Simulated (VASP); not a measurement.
# ZrO2 (Fm-3m) in VASP: notebook

One crystal, ZrO2, is run at these levels: PBEsol; tasks: single point.

All numbers are computed with VASP 6.6.1; they aren't measurements. Logs are shortened: lines on timing, memory, paths and dates and some standing lists are left out, and cuts for length are marked.

## Step 1: The structure

Symmetry: Fm-3m, No. 225, cubic system. Conventional cell: a = 5.066 Å, b = 5.066 Å, c = 5.066 Å, α = 90.00°, β = 90.00°, γ = 90.00°. Zr (site symmetry m-3m) is surrounded by 8 O at 2.19 Å. Around O (site symmetry -43m) lie 4 Zr at 2.19 Å.

Measurements of this composition are mostly on another form, of space group No. 14.

## Step 2: Single point, PBEsol

INCAR reads:

```
SYSTEM = ZrO2
PREC = Accurate ; ENCUT = 700
EDIFF = 1E-6 ; ISMEAR = 0
SIGMA = 0.02 ; LREAL = .False.
LASPH = .True. ; NELM = 80
ALGO = Normal ; ISIF = 2
LWAVE = .False. ; LCHARG = .False.
GGA = PS
```

KPOINTS reads:

```
regular mesh
0
Gamma
  8 8 8
  0 0 0
```

POSCAR reads:

```
ZrO2
1.0
    0.0000000000      2.5328900000      2.5328900000
    2.5328900000      0.0000000000      2.5328900000
    2.5328900000      2.5328900000      0.0000000000
Zr O
1 2
Direct
    0.0000000000      0.0000000000      0.0000000000
    0.2500000000      0.2500000000      0.2500000000
    0.7500000000      0.7500000000      0.7500000000
```

Potentials or basis: VASP PAW PBE potentials, release 64 (Zr_sv, O).

On the command line:

```
$ cat potpaw_PBE.64/Zr_sv/POTCAR potpaw_PBE.64/O/POTCAR > POTCAR
$ mpirun -np 1 vasp_std > vasp.out
```

OUTCAR:

```text
SYSTEM = ZrO2
   PREC = Accurate
   ENCUT = 700
   EDIFF = 1E-6
   ISMEAR = 0
   LREAL = .False.
   LASPH = .True.
   NELM = 80
   ISIF = 2
   GGA = PS

 ion  position               nearest neighbor table
   1  0.000  0.000  0.000-   3 2.19   3 2.19   3 2.19   2 2.19   3 2.19   2 2.19   2 2.19   2 2.19

   2  0.250  0.250  0.250-   1 2.19   1 2.19   1 2.19   1 2.19
   3  0.750  0.750  0.750-   1 2.19   1 2.19   1 2.19   1 2.19

  LATTYP: Found a face centered cubic cell.
 ALAT       =     5.0657800000

  Lattice vectors:

 A1 = (   0.0000000000,   2.5328900000,   2.5328900000)
 A2 = (   2.5328900000,   0.0000000000,   2.5328900000)
 A3 = (   2.5328900000,   2.5328900000,   0.0000000000)

Analysis of symmetry for initial positions (statically):
=====================================================================
 Subroutine PRICEL returns:
 Original cell was already a primitive cell.

 Routine SETGRP: Setting up the symmetry group for a
 face centered cubic supercell.

 Subroutine GETGRP returns: Found 48 space group operations
 (whereof 48 operations were pure point group operations)
 out of a pool of 48 trial point group operations.

The static configuration has the point symmetry O_h .

Analysis of symmetry for dynamics (positions and initial velocities):
=====================================================================
 Subroutine PRICEL returns:
 Original cell was already a primitive cell.

 Routine SETGRP: Setting up the symmetry group for a
 face centered cubic supercell.

 Subroutine GETGRP returns: Found 48 space group operations
 (whereof 48 operations were pure point group operations)
 out of a pool of 48 trial point group operations.

The dynamic configuration has the point symmetry O_h .

 Subroutine INISYM returns: Found 48 space group operations
 (whereof 48 operations are pure point group operations),
 and found     1 'primitive' translations

----------------------------------------------------------------------------------------

                                     Primitive cell

  volume of cell :      32.4997

  direct lattice vectors                    reciprocal lattice vectors
     0.000000000  2.532890000  2.532890000    -0.197402967  0.197402967  0.197402967
     2.532890000  0.000000000  2.532890000     0.197402967 -0.197402967  0.197402967
     2.532890000  2.532890000  0.000000000     0.197402967  0.197402967 -0.197402967

  length of vectors
     3.582047390  3.582047390  3.582047390     0.341911968  0.341911968  0.341911968

  position of ions in fractional coordinates (direct lattice)
     0.000000000  0.000000000  0.000000000
     0.250000000  0.250000000  0.250000000
     0.750000000  0.750000000  0.750000000

  ion indices of the primitive-cell ions
   primitive index   ion index
                 1           1
                 2           2
                 3           3

----------------------------------------------------------------------------------------

 KPOINTS: regular mesh

Automatic generation of k-mesh.
 Grid dimensions read from file:
 generate k-points for:    8    8    8

 Generating k-lattice:

  Cartesian coordinates                     Fractional coordinates (reciprocal lattice)
    -0.024675371  0.024675371  0.024675371     0.125000000  0.000000000  0.000000000
     0.024675371 -0.024675371  0.024675371     0.000000000  0.125000000  0.000000000
     0.024675371  0.024675371 -0.024675371     0.000000000  0.000000000  0.125000000

  Length of vectors
     0.042738996  0.042738996  0.042738996

  Shift w.r.t. Gamma in fractional coordinates (k-lattice)
     0.000000000  0.000000000  0.000000000

 Subroutine IBZKPT returns following result:
 ===========================================

 Found     29 irreducible k-points:

 Following reciprocal coordinates:
            Coordinates               Weight
  0.000000  0.000000  0.000000      1.000000
  0.125000  0.000000  0.000000      8.000000
  0.250000  0.000000  0.000000      8.000000
  0.375000  0.000000  0.000000      8.000000
  0.500000  0.000000  0.000000      4.000000
  0.125000  0.125000  0.000000      6.000000
[... 16 lines left out ...]
  0.500000  0.250000  0.125000     48.000000
 -0.375000  0.250000  0.125000     24.000000
 [... further k-points ...]
   k-points           NKPTS =     29   k-points in BZ     NKDIM =     29   number of bands    NBANDS=     16
   number of dos      NEDOS =    301   number of ions     NIONS =      3
   total plane-waves  NPLWV =  32768
   dimension x,y,z NGX =    32 NGY =   32 NGZ =   32
   dimension x,y,z NGXF=    64 NGYF=   64 NGZF=   64
   ions per type =               1   2
   NGX,Y,Z   is equivalent  to a cutoff of  14.85, 14.85, 14.85 a.u.
   NGXF,Y,Z  is equivalent  to a cutoff of  29.70, 29.70, 29.70 a.u.
 SYSTEM =  ZrO2
   PREC   = accura    normal or accurate (medium, high low for compatibility)
   ISTART =      0    job   : 0-new  1-cont  2-samecut
   ICHARG =      2    charge: 1-file 2-atom 10-const
   ISPIN  =      1    spin polarized calculation?
   LNONCOLLINEAR =      F non collinear calculations
   LSORBIT =      F    spin-orbit coupling
   LASPH  =      T    aspherical Exc in radial PAW
   ENCUT  =  700.0 eV  51.45 Ry    7.17 a.u.   7.73  7.73  7.73*2*pi/ulx,y,z
   NELM   =     80;   NELMIN=  2; NELMDL= -5     # of ELM steps
   EDIFF  = 0.1E-05   stopping-criterion for ELM
   LREAL  =      F    real-space projection
   EDIFFG = 0.1E-04   stopping-criterion for IOM
   NSW    =      0    number of steps for IOM
   IBRION =     -1    ionic relax: 0-MD 1-quasi-New 2-CG
   NFREE  =      0    steps in history (QN), initial steepest desc. (CG)
   ISIF   =      2    stress and relaxation
   ISYM   =      2    0-nonsym 1-usesym 2-fastsym
   POTIM  = 0.5000    time-step for ionic-motion
   TEBEG  =    0.0;   TEEND  =   0.0 temperature during run
   PSTRESS=    0.0 pullay stress
   NELECT =      24.0000    total number of electrons
   NUPDOWN=      -1.0000    fix difference up-down
   EMIN   =  10.00;   EMAX   =-10.00  energy-range for DOS
   EFERMI =   0.00;   METHOD = LEGACY
   ISMEAR =     0;   SIGMA  =   0.02  broadening in eV -4-tet -1-fermi 0-gaus
   EFERMI_NEDOS =   21; number of points for ismear=-14 and -15
   IALGO  =     38    algorithm
   IMIX   =      4    mixing-type and parameters
     AMIX     =   0.40;   BMIX     =  1.00
     AMIX_MAG =   1.60;   BMIX_MAG =  1.00
  volume/ion in A,a.u.               =      10.83        73.11
  Fermi-wavevector in a.u.,A,eV,Ry     =   1.479741  2.796304 29.791754  2.189632
  Thomas-Fermi vector in A             =   2.593861
   LORBIT       =      0    0 simple, 1 ext, 2 COOP (PROOUT), +10 PAW based schemes
   GGA     = PS    functional components
   LHFCALC =     F    Hartree Fock is set to
   AEXX    =    0.0000 exact exchange contribution
   IVDW    =     0    specifies the selected vdW correction
   LEPSILON=     F    determine dielectric tensor
   LRPA    =     F    only Hartree local field effects (RPA)
 non-spin polarized calculation
 Gauss-broadening in eV      SIGMA  =   0.02
  energy-cutoff  :      700.00
  volume of cell :       32.50
 maximum number of plane-waves:      1384
   NGX = 15   NGY = 15   NGZ = 15

 number of electron      23.9999997 magnetization

 Free energy of the ion-electron system (eV)
  ---------------------------------------------------
  ext. energy  EPLUGINS =         0.00000000
  ---------------------------------------------------
  free energy    TOTEN  =       -29.93557218 eV

  energy without entropy =      -29.93557218  energy(sigma->0) =      -29.93557218

 E-fermi :   7.5037     XC(G=0): -12.1337

 val. band max:        7.2465703493   @ k =   0.5000   0.5000   0.0000
 cond. band min:      10.5695671717   @ k =   0.0000   0.0000   0.0000
 fundamental gap:      3.3229968224
 Fermi energy:         7.5036744028

 k-point     1 :       0.0000    0.0000    0.0000
  band No.  band energies     occupation
      1     -40.6349      2.00000
      2     -18.4982      2.00000
      3     -18.4982      2.00000
      4     -18.4982      2.00000
      5     -10.9587      2.00000
      6      -8.2945      2.00000
[... 8 lines left out ...]
     15      13.7271      0.00000
     16      16.8240      0.00000

 k-point     2 :       0.1250    0.0000    0.0000
  band No.  band energies     occupation
      1     -40.6274      2.00000
      2     -18.6211      2.00000
      3     -18.5095      2.00000
      4     -18.5095      2.00000
      5     -10.7279      2.00000
      6      -8.4600      2.00000
[... 8 lines left out ...]
     15      14.2038      0.00000
     16      16.2719      0.00000

 k-point     3 :       0.2500    0.0000    0.0000
  band No.  band energies     occupation
      1     -40.6091      2.00000
      2     -18.8961      2.00000
      3     -18.5366      2.00000
      4     -18.5366      2.00000
      5     -10.2375      2.00000
      6      -8.7487      2.00000
[... 8 lines left out ...]
     15      14.0752      0.00000
     16      16.1423      0.00000

 k-point     4 :       0.3750    0.0000    0.0000
  band No.  band energies     occupation
      1     -40.5907      2.00000
      2     -19.1464      2.00000
      3     -18.5635      2.00000
      4     -18.5635      2.00000
      5      -9.9750      2.00000
      6      -8.7508      2.00000
[... 8 lines left out ...]
     15      13.4808      0.00000
     16      15.9075      0.00000

 k-point     5 :       0.5000    0.0000    0.0000
  band No.  band energies     occupation
      1     -40.5831      2.00000
      2     -19.2442      2.00000
      3     -18.5745      2.00000
      4     -18.5745      2.00000
      5      -9.9707      2.00000
      6      -8.6300      2.00000
[... 8 lines left out ...]
     15      13.4718      0.00000
     16      16.0995      0.00000

 k-point     6 :       0.1250    0.1250    0.0000
  band No.  band energies     occupation
      1     -40.6248      2.00000
      2     -18.6351      2.00000
      3     -18.5265      2.00000
      4     -18.5265      2.00000
      5     -10.6444      2.00000
      6      -8.5201      2.00000
[... 8 lines left out ...]
     15      14.4168      0.00000
     16      16.2482      0.00000

 k-point     7 :       0.2500    0.1250    0.0000
  band No.  band energies     occupation
      1     -40.6102      2.00000
      2     -18.8386      2.00000
      3     -18.5586      2.00000
      4     -18.5576      2.00000
      5     -10.2115      2.00000
      6      -8.7890      2.00000
[... 8 lines left out ...]
     15      14.5247      0.00000
     16      15.8002      0.00000

 k-point     8 :       0.3750    0.1250    0.0000
  band No.  band energies     occupation
      1     -40.5918      2.00000
      2     -19.0716      2.00000
      3     -18.6099      2.00000
      4     -18.5844      2.00000
      5      -9.8360      2.00000
      6      -8.9036      2.00000
[... 8 lines left out ...]
     15      13.7437      0.00000
     16      15.5735      0.00000

 k-point     9 :       0.5000    0.1250    0.0000
  band No.  band energies     occupation
      1     -40.5806      2.00000
      2     -19.2004      2.00000
      3     -18.6553      2.00000
      4     -18.5915      2.00000
      5      -9.8039      2.00000
      6      -8.7447      2.00000
[... 8 lines left out ...]
     15      13.4791      0.00000
     16      15.3161      0.00000
[... 172 lines left out ...]
 k-point    19 :       0.5000    0.3750    0.0000
  band No.  band energies     occupation
      1     -40.5685      2.00000
      2     -19.2395      2.00000
      3     -18.7375      2.00000
      4     -18.6723      2.00000
      5      -9.4728      2.00000
      6      -8.8503      2.00000
[... 8 lines left out ...]
     15      13.4959      0.00000
     16      14.4550      0.00000

 k-point    20 :      -0.3750    0.3750    0.0000
  band No.  band energies     occupation
      1     -40.5674      2.00000
      2     -19.1431      2.00000
      3     -18.8854      2.00000
      4     -18.6518      2.00000
      5      -9.3797      2.00000
      6      -8.9031      2.00000
[... 8 lines left out ...]
     15      13.5305      0.00000
     16      14.0792      0.00000

 k-point    21 :       0.5000    0.5000    0.0000
  band No.  band energies     occupation
      1     -40.5660      2.00000
      2     -19.3025      2.00000
      3     -18.6888      2.00000
      4     -18.6888      2.00000
      5      -9.5715      2.00000
      6      -8.7085      2.00000
[... 8 lines left out ...]
     15      13.2056      0.00000
     16      14.6606      0.00000

 k-point    22 :       0.3750    0.2500    0.1250
  band No.  band energies     occupation
      1     -40.5954      2.00000
      2     -18.9813      2.00000
      3     -18.6579      2.00000
      4     -18.5723      2.00000
      5      -9.7792      2.00000
      6      -9.0162      2.00000
[... 8 lines left out ...]
     15      14.3414      0.00000
     16      14.8790      0.00000

 k-point    23 :       0.5000    0.2500    0.1250
  band No.  band energies     occupation
      1     -40.5807      2.00000
      2     -19.0993      2.00000
      3     -18.7581      2.00000
      4     -18.6031      2.00000
      5      -9.5238      2.00000
      6      -9.0197      2.00000
[... 8 lines left out ...]
     15      13.8028      0.00000
     16      14.6738      0.00000

 k-point    24 :      -0.3750    0.2500    0.1250
  band No.  band energies     occupation
      1     -40.5745      2.00000
      2     -19.1434      2.00000
      3     -18.8000      2.00000
      4     -18.6182      2.00000
      5      -9.5447      2.00000
      6      -8.8803      2.00000
[... 8 lines left out ...]
     15      13.5208      0.00000
     16      14.7017      0.00000

 [... further k-points ...]
[... 5 lines left out ...]
  --------------------------------------------------------------------------------------
  -------------------------------------------------------------------------------------
  Total        0.0058476      0.0058476      0.0058476      0.0000000     -0.0000000      0.0000000
  in kB        0.2882770      0.2882770      0.2882770      0.0000000     -0.0000000      0.0000000
  external PRESSURE =       0.2882770 kB  Pullay stress =       0.0000000 kB

 VOLUME and BASIS-vectors are now :
 -----------------------------------------------------------------------------
  energy-cutoff  :      700.00
  volume of cell :       32.50
      direct lattice vectors                 reciprocal lattice vectors
     0.000000000  2.532890000  2.532890000    -0.197402967  0.197402967  0.197402967
     2.532890000  0.000000000  2.532890000     0.197402967 -0.197402967  0.197402967
     2.532890000  2.532890000  0.000000000     0.197402967  0.197402967 -0.197402967

 POSITION                                       TOTAL-FORCE (eV/Angst)
 -----------------------------------------------------------------------------------
      0.00000      0.00000      0.00000         0.000000     -0.000000      0.000000
      1.26645      1.26645      1.26645        -0.000000     -0.000000     -0.000000
      3.79934      3.79934      3.79934         0.000000      0.000000      0.000000
 -----------------------------------------------------------------------------------
    total drift:                                0.000000     -0.000000      0.000000

  FREE ENERGIE OF THE ION-ELECTRON SYSTEM (eV)
  ---------------------------------------------------
  free  energy   TOTEN  =       -29.9355721840 eV

  energy  without entropy=      -29.9355721840  energy(sigma->0) =      -29.93557218
```

Run time: 24 s. Hardware: 1 thread of AMD EPYC 7R13 (Zen 3), shared host; peak memory 0.15 GiB.

Results:

```yaml
Free_energy: -29.9356 eV
Pressure: 0.0 GPa
Band_gap_on_the_k_mesh: 3.32 eV, indirect (least direct gap 3.76 eV)
```

Caveat: the PAW data sets were made with another functional, which shifts forces and pressure a little.

## Step 3: Single point, PBEsol

INCAR, as its differences from that of step 2:

```diff
@@ -1,3 +1,3 @@
 SYSTEM = ZrO2
-PREC = Accurate ; ENCUT = 700
+PREC = Accurate ; ENCUT = 520
 EDIFF = 1E-6 ; ISMEAR = 0
```

KPOINTS reads:

```
regular mesh
0
Gamma
  12 12 12
  0 0 0
```

POSCAR is that of step 2.

Potentials or basis: VASP PAW PBE potentials, release 64 (Zr_sv, O).

On the command line:

```
$ cat potpaw_PBE.64/Zr_sv/POTCAR potpaw_PBE.64/O/POTCAR > POTCAR
$ mpirun -np 1 vasp_std > vasp.out
```

Run time: 38 s. Hardware: 1 thread of AMD EPYC 7R13 (Zen 3), shared host; peak memory 0.15 GiB.

It converged, with:

```yaml
Free_energy: -29.9245 eV
Pressure: 0.2 GPa
Band_gap_on_the_k_mesh: 3.32 eV, indirect (least direct gap 3.76 eV)
```

Levels at points of the mesh, in eV from the valence-band top:
```
           k point  band 8  band 9  band 10  band 11  band 12  band 13  band 14  band 15  band 16
(0.00, 0.00, 0.00)   -5.37   -5.37    -0.55    -0.55    -0.55     3.32     3.32     6.48     9.58
(0.50, 0.00, 0.00)   -4.34   -2.60    -2.52    -1.67    -1.67     4.00     4.00     6.22     8.63
(0.50, 0.50, 0.00)   -3.21   -3.21    -1.54    -1.54     0.00     3.76     4.78     5.96     7.41
```

Caveat: the PAW data sets were made with another functional, which shifts forces and pressure a little. A k mesh can miss the band edges.
